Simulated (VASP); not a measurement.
Runs of VASP 6.6.1 on BPO4. It takes space group I-4 (No. 82, tetragonal). Conventional cell: a = 4.332 Å, b = 4.332 Å, c = 6.640 Å, α = 90.00°, β = 90.00°, γ = 90.00°. P (site symmetry -4) has 4 O at 1.54 Å as nearest neighbours. O (site symmetry 1) has 1 B at 1.44 Å and 1 P at 1.54 Å as nearest neighbours. B (site symmetry -4) has 4 O at 1.44 Å as nearest neighbours. 

| task | level | potentials or basis | cell | cutoff (eV) | gap on the mesh (eV) | pressure (GPa) | relaxed volume (Å³/atom) | largest force (eV/Å) |
| --- | --- | --- | --- | --- | --- | --- | --- | --- |
| relaxation of cell and atoms | LDA | VASP PAW LDA potentials, release 64 (P, O, B) | relaxed | 600 | 7.48 | 0.1 | 10.23 | - |
| relaxation of cell and atoms | RPBE | VASP PAW PBE potentials, release 64 (P, O, B) | relaxed | 600 | (a) | 0.0 | 11.36 | 0.01 |
| relaxation of cell and atoms | PBEsol | VASP PAW PBE potentials, release 64 (P, O, B) | relaxed | 600 | (b) | 0.1 | 10.60 | 0.01 |
| band structure | PBEsol | VASP PAW PBE potentials, release 64 (P, O, B) | as given | 520 | 7.37 | - | - | - |
| band structure | LDA | VASP PAW LDA potentials, release 64 (P, O, B) | as given | 520 | 7.25 | -1.5 | - | 1.47 |
| band structure | RPBE | VASP PAW PBE potentials, release 64 (P, O, B) | as given | 520 | 7.70 | 11.4 | - | 1.53 |

Alike in all rows: no spin polarisation; k mesh 9 × 9 × 9; smearing fermi-dirac 0.05 eV.

Question: Estimate the missing entries.

Answer: (a) 7.32; (b) 7.34.

Caveats: the PAW data sets were made with another functional, which shifts forces and pressure a little (some runs); an odd mesh through Γ misses points on the zone boundary, where band edges often lie (some runs); forces of over 1 eV/Å show positions far from the minimum, so gaps and moduli don't describe the material at rest (some runs).

Runs at the PBE level aren't shown here.

Wall-clock times with 6 atoms in the input: LDA band structure, 98 s; PBEsol band structure, 2.8 min; RPBE band structure, 3.3 min; PBEsol cell relaxation, 6.9 min; LDA cell relaxation, 9.9 min; RPBE cell relaxation, 13 min. They ran on one MPI rank of Intel Xeon 6975P-C (Granite Rapids). Launch command: `mpirun -np 1 vasp_std > vasp.out`. Each time covers all that its run computed. The hosts were shared, so the times are rough.
